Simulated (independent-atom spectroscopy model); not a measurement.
# Photoelectron survey of BaSnF₄

Material: BaSnF₄, density 5.264 g/cm³ (from a DFT-relaxed cell). Simulated without chemical shifts from Dirac-Slater cross sections, dipole angular factors and TPP-2M paths; analyser transmission is flat. The TPP-2M gap parameter is set to 0, which shortens the paths if the solid is an insulator. At this photon energy non-dipole terms are ignored and TPP-2M is extrapolated. Listed are full shells bound by more than 14 eV, with kinetic energy above 150 eV and area above 1 % of the strongest (a doublet is listed only if both partners pass the cuts on binding and kinetic energy, and then whole if its stronger partner passes 1 %); Auger lines and the 2s levels of N, O and F are left out, and shallow levels are bands in real solids.

Conditions: photon energy 9251.7 eV, 54.7° between source and analyser.

| binding energy (eV) | assignment | relative intensity |
| --- | --- | --- |
| 83.6 | Sn 4p | 5.5 |
| 89.9 | Ba 4d5/2 | 1.8 |
| 92.6 | Ba 4d3/2 | 1.3 |
| 137.1 | Sn 4s | 3.3 |
| 178.6 | Ba 4p3/2 | 6.5 |
| 192.0 | Ba 4p1/2 | 3.8 |
| 253.5 | Ba 4s | 5.0 |
| 484.9 | Sn 3d5/2 | 4.2 |
| 493.2 | Sn 3d3/2 | 3.1 |
| 685.4 | F 1s | 11.5 |
| 714.6 | Sn 3p3/2 | 18.4 |
| 756.5 | Sn 3p1/2 | 10.6 |
| 780.5 | Ba 3d5/2 | 9.0 |
| 795.7 | Ba 3d3/2 | 6.6 |
| 884.7 | Sn 3s | 14.9 |
| 1063.0 | Ba 3p3/2 | 28.9 |
| 1137.0 | Ba 3p1/2 | 16.8 |
| 1293.0 | Ba 3s | 19.7 |
| 3929.0 | Sn 2p3/2 | 78.3 |
| 4156.0 | Sn 2p1/2 | 44.2 |
| 4465.0 | Sn 2s | 46.6 |
| 5247.0 | Ba 2p3/2 | 100.0 |
| 5624.0 | Ba 2p1/2 | 54.7 |
| 5989.0 | Ba 2s | 43.0 |
